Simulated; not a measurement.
Crystal: SrFe2As2.

```
Sr As Fe
1.0
    -1.96215    1.96215    6.18220
     1.96215   -1.96215    6.18220
     1.96215    1.96215   -6.18220
Sr As Fe
1 2 2
Direct
  0.00000 0.00000 0.00000
  0.64000 0.64000 0.00000
  0.36000 0.36000 0.00000
  0.75000 0.25000 0.50000
  0.25000 0.75000 0.50000
```

Alike in all runs: program unnamed; functional PBEsol; potentials or basis built-in PAW; cutoff 420 eV (not typed: the program's choice for these potentials); k mesh 10 × 10 × 10; occupations fermi-dirac, width 0.05 eV.

The same cell was started in several ways:

| start | free energy over the lowest (meV/atom) | net moment (μB) | site or absolute moments (μB) | gap |
| --- | --- | --- | --- | --- |
| collinear spin, ferromagnetic start of up to 3 μB | 0.0 | 0.00 | Sr +0.00; As -0.00; Fe -1.68, +1.68 | none (metal or under the smearing width) |
| collinear spin, ferrimagnetic start of up to 3 μB | 0.0 | 0.00 | Sr -0.00; As +0.00; Fe +1.68, -1.68 | none (metal or under the smearing width) |
| collinear spin, antiferromagnetic start of up to 3 μB | 0.0 | 0.00 | Sr +0.00; As +0.00; Fe +1.68, -1.68 | none (metal or under the smearing width) |
| no spin polarisation | 23.0 | - | - | none (metal or under the smearing width) |
| collinear spin, random start of up to 1.99 μB | 0.0 | 0.00 | Sr +0.00; As +0.00; Fe +1.68, -1.68 | none (metal or under the smearing width) |
| collinear spin, ferromagnetic start of up to 4.5 μB | 0.0 | 0.00 | Sr +0.00; As -0.00; Fe -1.68, +1.68 | none (metal or under the smearing width) |

Allowing spin polarisation gains 23 meV/atom. A still lower state may exist.

Caveats: the starting moments weren't kept (some runs); forces of over 1 eV/Å show positions far from the minimum, so gaps and moduli don't describe the material at rest (some runs).

Run times: 6 timed runs behind this (PBEsol single point; inputs of 5 atoms) took 13 s to 6.1 min of wall time each (median 1.7 min), on 2 threads of Arm Neoverse V2. Launch command: `dft run input.yaml --threads 2 --pin off --max-ram 5632MiB --backend cpu --events-out ev --progress --plain --runs-dir out`. The hosts were shared with other jobs. The program was a development build.
